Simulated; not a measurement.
# Structure relaxation of KBH4

Computed with DFT PBE, scalar-relativistic, plane waves, PAW.

The start is a database structure of KBH4, space group P2_1/m (No. 11).

Input of the last, converged step (default PAW datasets):

```yaml
crystal:
  lattice:
    - [4.6633673117, 0.0, 0.0]
    - [0.0, 4.6777412272, 0.0]
    - [-0.0076661495, 0.0, 6.5486111414]
  atoms:
    - { symbol: K, position: [0.75019247, 0.75, 0.75012039] }
    - { symbol: K, position: [0.24980753, 0.25, 0.24987961] }
    - { symbol: B, position: [0.2504897, 0.25, 0.74995806] }
    - { symbol: B, position: [0.7495103, 0.75, 0.25004194] }
    - { symbol: H, position: [0.53482504, 0.75, 0.14211604] }
    - { symbol: H, position: [0.74955405, 0.96359308, 0.35808484] }
    - { symbol: H, position: [0.96397217, 0.75, 0.1422317] }
    - { symbol: H, position: [0.03602783, 0.25, 0.8577683] }
    - { symbol: H, position: [0.25044595, 0.03640692, 0.64191516] }
    - { symbol: H, position: [0.25044595, 0.46359308, 0.64191516] }
    - { symbol: H, position: [0.46517496, 0.25, 0.85788396] }
    - { symbol: H, position: [0.74955405, 0.53640692, 0.35808484] }
basis:
  ecutwfc: 420
kpoints:
  mp_grid: { grid: [6, 6, 4] }
hamiltonian:
  xc: pbe
scf:
  occupations: { method: gaussian, width: 0.02 }
output:
  forces: true
  stress: true
  eigenvalues: true
  write_density: true
  write_potential: true
  elf: true
  volumetric_format: npy
relax:
  adjacent_minimum: "off"
  f_tol: 0.01
  max_steps: 80
  cell: { stress_tol: 0.05 }
```

Launched as:

```bash
dft run input.yaml --threads 1 --pin off --max-ram 2560MiB --backend cpu --events-out ev --progress --plain --runs-dir out
```

It took 24 s on 1 thread of AMD EPYC 9R45 96-Core Processor (Zen 5) (shared host), peak memory 0.56 GiB.

End of the output:

```
SCF converged after 4 iterations
Free energy (F): -3519.168755 eV
Harris-Foulkes:  -3519.168755 eV  (|F-HF|=4.47e-10)
Internal energy: -3519.168755 eV  (E = F + TS)
E sigma→0 (E₀):  -3519.168755 eV
Fermi energy:    1.870664 eV
--- Per-component energies (eV) ---
  E_band       = -303.482232
  E_kinetic    = 718.583127
  E_local      = -1532.526638  (includes V_loc(G=0)·N_el)
  E_nonlocal   = 60.701340
  E_hartree    = 509.552786
  E_xc         = -408.292549
  E_vxc        = -500.793025  (∫ρ·V_xc dr)
  E_paw        = -1725.332105  (= ΣΔE_a)
  E_vpaw       = -68.542093  (= ΣTr[D̂ρ^β])
  E_aug_tail   = -0.010535  (compensation charges beyond the density's cutoff)
  E_ewald      = -1141.844179
  E_smearing   =  0.000000  (= −TS)
  E_closure    =  0.000000  (closes the sum)
  Σ components = -3519.168755   (vs F -3519.168755, Δ=0.00e0)
--- Forces (eV/Å), atoms counted from 1 ---
  atom   1  K      0.00002155     0.00000000     0.00218637
  atom   2  K     -0.00002155     0.00000000    -0.00218637
  atom   3  B     -0.00037624     0.00000000     0.00087475
  atom   4  B      0.00037624     0.00000000    -0.00087475
  atom   5  H      0.00124785     0.00000000     0.00117923
  atom   6  H     -0.00004401    -0.00010143     0.00011364
  atom   7  H     -0.00143566     0.00000000     0.00129926
  atom   8  H      0.00143566     0.00000000    -0.00129926
  atom   9  H      0.00004401     0.00010143    -0.00011364
  atom  10  H      0.00004401    -0.00010143    -0.00011364
  atom  11  H     -0.00124785     0.00000000    -0.00117923
  atom  12  H     -0.00004401     0.00010143     0.00011364
  max |Σ_I F_I| component: 6.10e-20 eV/Å
--- Stress (GPa, compression-positive) ---
        0.003054       0.000000       0.002047
        0.000000       0.002702       0.000000
        0.002047       0.000000       0.002064
  P = ⅓ Tr σ = 0.0026 GPa (0.026 kbar)
--- Relaxed structure (4 steps of the walk, 4 accepted, 2 SCFs on fresh bases) ---
  F+E_penalty+E_count = -3519.16875458 eV   max|allowed force component| = 2.186e-3 eV/Å   (the final SCF, on the basis selected at the relaxed cell)
  cell:  # Å, volume = 150.6365 Å³
    - [4.751164, 0.000000, 0.001997]
    - [0.000000, 4.752863, 0.000000]
    - [-0.005006, 0.000000, 6.670749]
  atoms:
    - { symbol: K, position: [0.750021, 0.750000, 0.749795] }
    - { symbol: K, position: [0.249979, 0.250000, 0.250205] }
    - { symbol: B, position: [0.250050, 0.250000, 0.750173] }
    - { symbol: B, position: [0.749950, 0.750000, 0.249827] }
    - { symbol: H, position: [0.538391, 0.750000, 0.143465] }
    - { symbol: H, position: [0.749987, 0.961442, 0.356181] }
    - { symbol: H, position: [0.961466, 0.750000, 0.143515] }
    - { symbol: H, position: [0.038534, 0.250000, 0.856485] }
    - { symbol: H, position: [0.250013, 0.038558, 0.643819] }
    - { symbol: H, position: [0.250013, 0.461442, 0.643819] }
    - { symbol: H, position: [0.461609, 0.250000, 0.856535] }
    - { symbol: H, position: [0.749987, 0.538558, 0.356181] }
```

Absolute energies hang on the potentials; compare differences alone.

The result has space group P4_2/nmc (No. 137). K has 12 H at 2.81–2.83 Å (next B at 3.34 Å); B is coordinated by 4 H at 1.23 Å; H is coordinated by 1 B at 1.23 Å.

Against the elements it lies at -0.400 eV/atom. The zero of energy is the elements' standard structures at the same level (H₂ as a molecule); no fitted shifts are applied.

A later test with randomly moved atoms came back to it.